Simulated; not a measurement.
# CdI2 (P-3m1): a series of runs, part 2 of 2

## 6. Single point, PBE, 36.38 Å³/atom (volume scaled by 1.02)

input.yaml

```yaml
crystal:
  lattice:
    - [4.2721067794, 0.0, 0.0]
    - [-2.1360533897, 3.6997529987, 0.0]
    - [0.0, 0.0, 6.9044251649]
  atoms:
    - { symbol: I, position: [0.6666666667, 0.3333333333, 0.7508] }
    - { symbol: I, position: [0.3333333333, 0.6666666667, 0.2492] }
    - { symbol: Cd, position: [0.0, 0.0, 0.0] }
kpoints:
  mp_grid: { grid: [7, 7, 4] }
scf:
  occupations: { method: fermi_dirac, width: 0.05 }
hamiltonian:
  xc: pbe
  pseudopotentials: { kind: all_electron, lapw: { basis_error: 0.001 } }
output:
  forces: true
  stress: true
  eigenvalues: true
```

Potentials or basis: all-electron LAPW, scalar-relativistic.

Command:

```
> dft run input.yaml --threads 2 --pin off --max-ram 6144MiB --backend cpu --events-out ev --progress --plain --runs-dir out
```

It took 11 s on 2 threads of Arm Neoverse V2, shared host; peak memory 0.41 GiB.

The run converged. Its results:

```
Free energy            : -539520.9506 eV
Pressure               : 1.1 GPa
Largest force          : 0.015 eV/Å
Band gap on the k mesh : 2.40 eV, indirect (least direct gap 2.56 eV)
```

Caveat: spin-orbit coupling is left out, which moves the levels of the heavy elements; an odd mesh through Γ misses points on the zone boundary, where band edges often lie; this functional lacks dispersion, which binds the layers, so the pressure and a relaxed spacing across them are unreliable.

## 7. Single point, PBE, 37.09 Å³/atom (volume scaled by 1.04)

Changes to input.yaml since step 6:

```diff
@@ -2,5 +2,5 @@
   lattice:
-    - [4.2721067794, 0.0, 0.0]
-    - [-2.1360533897, 3.6997529987, 0.0]
-    - [0.0, 0.0, 6.9044251649]
+    - [4.2998485098, 0.0, 0.0]
+    - [-2.1499242549, 3.723778042, 0.0]
+    - [0.0, 0.0, 6.9492603508]
   atoms:
```

Command:

```
> dft run input.yaml --threads 2 --pin off --max-ram 6144MiB --backend cpu --events-out ev --progress --plain --runs-dir out
```

Wall time 10 s (2 threads of Arm Neoverse V2, shared host); peak memory 0.4 GiB.

The run converged. Its results:

| Property | Result |
| --- | --- |
| Free energy | -539520.9616 eV |
| Pressure | 0.5 GPa |
| Largest force | 0.084 eV/Å |
| Band gap on the k mesh | 2.36 eV, indirect (least direct gap 2.48 eV) |

Caveat: spin-orbit coupling is left out, which moves the levels of the heavy elements; an odd mesh through Γ misses points on the zone boundary, where band edges often lie; this functional lacks dispersion, which binds the layers, so the pressure and a relaxed spacing across them are unreliable.

## 8. Single point, PBE, 37.80 Å³/atom (volume scaled by 1.06)

Changes to input.yaml since step 7:

```diff
@@ -2,5 +2,5 @@
   lattice:
-    - [4.2998485098, 0.0, 0.0]
-    - [-2.1499242549, 3.723778042, 0.0]
-    - [0.0, 0.0, 6.9492603508]
+    - [4.3272368184, 0.0, 0.0]
+    - [-2.1636184092, 3.7474970129, 0.0]
+    - [0.0, 0.0, 6.993524349]
   atoms:
```

Command:

```
> dft run input.yaml --threads 2 --pin off --max-ram 6144MiB --backend cpu --events-out ev --progress --plain --runs-dir out
```

Wall time 9.9 s (2 threads of Arm Neoverse V2, shared host); peak memory 0.4 GiB.

It converged, with:

| Item | Value |
| --- | --- |
| Free energy | -539520.9645 eV |
| Pressure | -0.1 GPa |
| Largest force | 0.175 eV/Å |
| Band gap on the k mesh | 2.30 eV, indirect (least direct gap 2.41 eV) |

Caveat: spin-orbit coupling is left out, which moves the levels of the heavy elements; an odd mesh through Γ misses points on the zone boundary, where band edges often lie; this functional lacks dispersion, which binds the layers, so the pressure and a relaxed spacing across them are unreliable.

## 9. Single point, LDA, 33.52 Å³/atom (volume scaled by 0.94)

input.yaml

```yaml
crystal:
  lattice:
    - [4.1573634454, 0.0, 0.0]
    - [-2.0786817227, 3.6003823565, 0.0]
    - [0.0, 0.0, 6.7189811197]
  atoms:
    - { symbol: I, position: [0.6666666667, 0.3333333333, 0.7508] }
    - { symbol: I, position: [0.3333333333, 0.6666666667, 0.2492] }
    - { symbol: Cd, position: [0.0, 0.0, 0.0] }
kpoints:
  mp_grid: { grid: [7, 7, 4] }
scf:
  occupations: { method: fermi_dirac, width: 0.05 }
hamiltonian:
  xc: lda
  pseudopotentials: { kind: all_electron, lapw: { basis_error: 0.002 } }
output:
  forces: true
  stress: true
  eigenvalues: true
```

Potentials or basis: all-electron LAPW, scalar-relativistic.

Command:

```
> dft run input.yaml --threads 2 --pin off --max-ram 6144MiB --backend cpu --events-out ev --progress --plain --runs-dir out
```

Run time: 10 s. Hardware: 2 threads of Arm Neoverse V2, shared host; peak memory 0.36 GiB.

The run converged. Its results:

| Property | Result |
| --- | --- |
| Free energy | -539070.6449 eV |
| Pressure | 0.4 GPa |
| Largest force | 0.135 eV/Å |
| Band gap on the k mesh | 2.28 eV, indirect (least direct gap 2.59 eV) |

Caveat: spin-orbit coupling is left out, which moves the levels of the heavy elements; an odd mesh through Γ misses points on the zone boundary, where band edges often lie.

## 10. Single point, LDA, 34.24 Å³/atom (volume scaled by 0.96)

Changes to input.yaml since step 9:

```diff
@@ -2,5 +2,5 @@
   lattice:
-    - [4.1573634454, 0.0, 0.0]
-    - [-2.0786817227, 3.6003823565, 0.0]
-    - [0.0, 0.0, 6.7189811197]
+    - [4.1866416174, 0.0, 0.0]
+    - [-2.0933208087, 3.6257379972, 0.0]
+    - [0.0, 0.0, 6.7662994471]
   atoms:
```

Command:

```
> dft run input.yaml --threads 2 --pin off --max-ram 6144MiB --backend cpu --events-out ev --progress --plain --runs-dir out
```

It took 9.2 s on 2 threads of Arm Neoverse V2, shared host; peak memory 0.37 GiB.

Results (log left out):

| Item | Value |
| --- | --- |
| Free energy | -539070.6445 eV |
| Pressure | -0.4 GPa |
| Largest force | 0.005 eV/Å |
| Band gap on the k mesh | 2.26 eV, indirect (least direct gap 2.51 eV) |

Caveat: spin-orbit coupling is left out, which moves the levels of the heavy elements; an odd mesh through Γ misses points on the zone boundary, where band edges often lie.

## 11. Single point, LDA, 34.95 Å³/atom (volume scaled by 0.98)

Changes to input.yaml since step 10:

```diff
@@ -2,5 +2,5 @@
   lattice:
-    - [4.1866416174, 0.0, 0.0]
-    - [-2.0933208087, 3.6257379972, 0.0]
-    - [0.0, 0.0, 6.7662994471]
+    - [4.2155159203, 0.0, 0.0]
+    - [-2.1077579601, 3.6507438771, 0.0]
+    - [0.0, 0.0, 6.8129650559]
   atoms:
```

Command:

```
> dft run input.yaml --threads 2 --pin off --max-ram 6144MiB --backend cpu --events-out ev --progress --plain --runs-dir out
```

It took 8.9 s on 2 threads of Arm Neoverse V2, shared host; peak memory 0.35 GiB.

It converged, with:

```
Free energy            : -539070.6338 eV
Pressure               : -1.2 GPa
Largest force          : 0.115 eV/Å
Band gap on the k mesh : 2.25 eV, indirect (least direct gap 2.43 eV)
```

Caveat: spin-orbit coupling is left out, which moves the levels of the heavy elements; an odd mesh through Γ misses points on the zone boundary, where band edges often lie.

## 12. Single point, LDA, 35.66 Å³/atom

Changes to input.yaml since step 11:

```diff
@@ -2,5 +2,5 @@
   lattice:
-    - [4.2155159203, 0.0, 0.0]
-    - [-2.1077579601, 3.6507438771, 0.0]
-    - [0.0, 0.0, 6.8129650559]
+    - [4.244, 0.0, 0.0]
+    - [-2.122, 3.6754118137, 0.0]
+    - [0.0, 0.0, 6.859]
   atoms:
```

Potentials or basis: all-electron LAPW, scalar-relativistic.

Command:

```
> dft run input.yaml --threads 2 --pin off --max-ram 6144MiB --backend cpu --events-out ev --progress --plain --runs-dir out
```

It took 9.3 s on 2 threads of Arm Neoverse V2, shared host; peak memory 0.36 GiB.

It converged, with:

```
Free energy            : -539070.6136 eV
Pressure               : -1.8 GPa
Largest force          : 0.224 eV/Å
Band gap on the k mesh : 2.21 eV, indirect (least direct gap 2.36 eV)
```

Caveat: spin-orbit coupling is left out, which moves the levels of the heavy elements; an odd mesh through Γ misses points on the zone boundary, where band edges often lie.

## 13. Single point, LDA, 36.38 Å³/atom (volume scaled by 1.02)

Changes to input.yaml since step 12:

```diff
@@ -2,5 +2,5 @@
   lattice:
-    - [4.244, 0.0, 0.0]
-    - [-2.122, 3.6754118137, 0.0]
-    - [0.0, 0.0, 6.859]
+    - [4.2721067794, 0.0, 0.0]
+    - [-2.1360533897, 3.6997529987, 0.0]
+    - [0.0, 0.0, 6.9044251649]
   atoms:
```

Command:

```
> dft run input.yaml --threads 2 --pin off --max-ram 6144MiB --backend cpu --events-out ev --progress --plain --runs-dir out
```

Wall time 9.9 s (2 threads of Arm Neoverse V2, shared host); peak memory 0.35 GiB.

The run converged. Its results:

```
Free energy            : -539070.5851 eV
Pressure               : -2.4 GPa
Largest force          : 0.324 eV/Å
Band gap on the k mesh : 2.15 eV, indirect (least direct gap 2.28 eV)
```

Caveat: spin-orbit coupling is left out, which moves the levels of the heavy elements; an odd mesh through Γ misses points on the zone boundary, where band edges often lie.

## 14. Single point, LDA, 37.09 Å³/atom (volume scaled by 1.04)

Changes to input.yaml since step 13:

```diff
@@ -2,5 +2,5 @@
   lattice:
-    - [4.2721067794, 0.0, 0.0]
-    - [-2.1360533897, 3.6997529987, 0.0]
-    - [0.0, 0.0, 6.9044251649]
+    - [4.2998485098, 0.0, 0.0]
+    - [-2.1499242549, 3.723778042, 0.0]
+    - [0.0, 0.0, 6.9492603508]
   atoms:
```

Command:

```
> dft run input.yaml --threads 2 --pin off --max-ram 6144MiB --backend cpu --events-out ev --progress --plain --runs-dir out
```

Run time: 9 s. Hardware: 2 threads of Arm Neoverse V2, shared host; peak memory 0.35 GiB.

Results (log left out):

```
Free energy            : -539070.5495 eV
Pressure               : -2.9 GPa
Largest force          : 0.415 eV/Å
Band gap on the k mesh : 2.09 eV, indirect (least direct gap 2.22 eV)
```

Caveat: spin-orbit coupling is left out, which moves the levels of the heavy elements; an odd mesh through Γ misses points on the zone boundary, where band edges often lie.

## 15. Single point, LDA, 37.80 Å³/atom (volume scaled by 1.06)

Changes to input.yaml since step 14:

```diff
@@ -2,5 +2,5 @@
   lattice:
-    - [4.2998485098, 0.0, 0.0]
-    - [-2.1499242549, 3.723778042, 0.0]
-    - [0.0, 0.0, 6.9492603508]
+    - [4.3272368184, 0.0, 0.0]
+    - [-2.1636184092, 3.7474970129, 0.0]
+    - [0.0, 0.0, 6.993524349]
   atoms:
```

Potentials or basis: all-electron LAPW, scalar-relativistic.

Command:

```
> dft run input.yaml --threads 2 --pin off --max-ram 6144MiB --backend cpu --events-out ev --progress --plain --runs-dir out
```

Run time: 10 s. Hardware: 2 threads of Arm Neoverse V2, shared host; peak memory 0.34 GiB.

Results (log left out):

```yaml
Free_energy: -539070.5075 eV
Pressure: -3.4 GPa
Largest_force: 0.498 eV/Å
Band_gap_on_the_k_mesh: 2.03 eV, indirect (least direct gap 2.15 eV)
```

Caveat: spin-orbit coupling is left out, which moves the levels of the heavy elements; an odd mesh through Γ misses points on the zone boundary, where band edges often lie.

## 16. Equation of state, LDA

Potentials or basis: all-electron LAPW, scalar-relativistic.

No new run: the results of the series are fitted here.

What came out:

* Equilibrium volume: 33.86 Å³/atom
* Bulk modulus at fixed shape and positions: 40 GPa
* Pressure derivative of the bulk modulus: 5.0

Energy against volume, from the lowest point:
```
volume (Å³/atom)  energy (meV/atom)
          33.523               0.00
          34.237               0.11
          34.950               3.69
          35.663              10.43
          36.377              19.91
          37.090              31.80
          37.803              45.79
```

Caveat: the cell was scaled at fixed shape and fractional positions, which overstates the stiffness of a crystal with free parameters, most of all of layers and chains.
